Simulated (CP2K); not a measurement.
Runs of CP2K 2026.2 on Al2O3. Symmetry: R3m, No. 160, trigonal system. The conventional cell has a = 3.002 Å, b = 3.002 Å, c = 17.300 Å, α = 90.00°, β = 90.00°, γ = 120.00°. Al (site symmetry 3m) has 5 O at 1.73 to 1.96 Å as nearest neighbours. Al (site symmetry 3m) is surrounded by 6 O at 1.96 to 1.98 Å. O (site symmetry 3m) is surrounded by 4 Al at 1.96 Å. O (site symmetry 3m) is surrounded by 4 Al at 1.92 to 1.98 Å. O (site symmetry 3m) is surrounded by 3 Al at 1.73 Å. Measurements of this composition are mostly on another form, of space group No. 167.

```tsv
potentials or basis	gap on the mesh (eV)	pressure (GPa)	largest force (eV/Å)
POTENTIAL_UZH Al GTH-PBE0-q3, O GTH-PBE0-q6; DZVP-MOLOPT-SR-GTH basis	4.32	(b)	0.06
POTENTIAL_UZH Al GTH-SCAN-q3, O GTH-SCAN-q6; DZVP-MOLOPT-SR-GTH basis	4.55	4.5	0.05
GTH_POTENTIALS Al GTH-PADE-q3, O GTH-PADE-q6; DZVP-MOLOPT-SR-GTH basis	4.42	-1.7	0.05
GTH_POTENTIALS Al GTH-BLYP-q3, O GTH-BLYP-q6; DZVP-MOLOPT-SR-GTH basis	4.32	6.7	0.06
GTH_POTENTIALS Al GTH-PBE-q3, O GTH-PBE-q6; DZVP-MOLOPT-SR-GTH basis	(a)	(c)	0.06
```

Alike in all rows: task single point; level PBE; no spin polarisation; cell as given; k mesh 10 × 10 × 10; smearing fermi-dirac 0.05 eV.

Fill in the values left out.

(a) 4.33; (b) 5.7; (c) 7.0.

Caveats: the basis of atomic orbitals isn't converged, which shifts pressures, moduli and gaps; the potentials were made for another functional, which shifts forces and pressure (some runs).

A k mesh can miss the band edges.

Timing: 5 timed runs behind this (PBE single point; inputs of 5 atoms) needed 2.1 min of wall time each, on one thread of Arm Neoverse V2. Launch command: `OMP_NUM_THREADS=1 cp2k.psmp -i al2o3_scf.inp -o al2o3_scf.out`. The hosts were shared with other jobs.
